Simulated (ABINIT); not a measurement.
ZrTi: equation of state with PBE

ZrTi:

```
Zr Ti
1.0
     3.11193    0.00000    0.00000
     0.00000    3.11193    0.00000
     0.00000    0.00000    4.19777
Zr Ti
1 1
Direct
  0.50000 0.50000 0.50000
  0.00000 0.00000 0.00000
```

The cell comes from a database or a generator and needn't be the stable form of this composition.

```json
{
 "Program": "ABINIT 10.8.3 (patched build)",
 "Task": "equation of state",
 "Functional": "PBE",
 "Potentials or basis": "JTH PAW PBE v2.0",
 "Cutoff": "463 eV",
 "k mesh": "9 × 9 × 6",
 "Occupations": "fermi-dirac, width 0.05 eV",
 "Spin": "no spin polarisation"
}
```

The equilibrium volume is 20.34 Å³/atom. The bulk modulus at fixed shape and positions is 96 GPa and the pressure derivative of the bulk modulus is 3.4.

Energy against volume, from the lowest point:
| volume (Å³/atom) | energy (meV/atom) |
| --- | --- |
| 19.106 | 24.36 |
| 19.513 | 10.59 |
| 19.919 | 2.64 |
| 20.326 | 0.00 |
| 20.732 | 2.26 |
| 21.139 | 9.00 |
| 21.545 | 19.82 |

Wall time 3.1 min on 1 thread of Arm Neoverse V1, with other jobs on the host, peak memory 0.16 GiB.

Caveat: pressures at fixed basis lie under the slope of the energies; the cell was scaled at fixed shape and fractional positions, which overstates the stiffness of a crystal with free parameters, most of all of layers and chains.
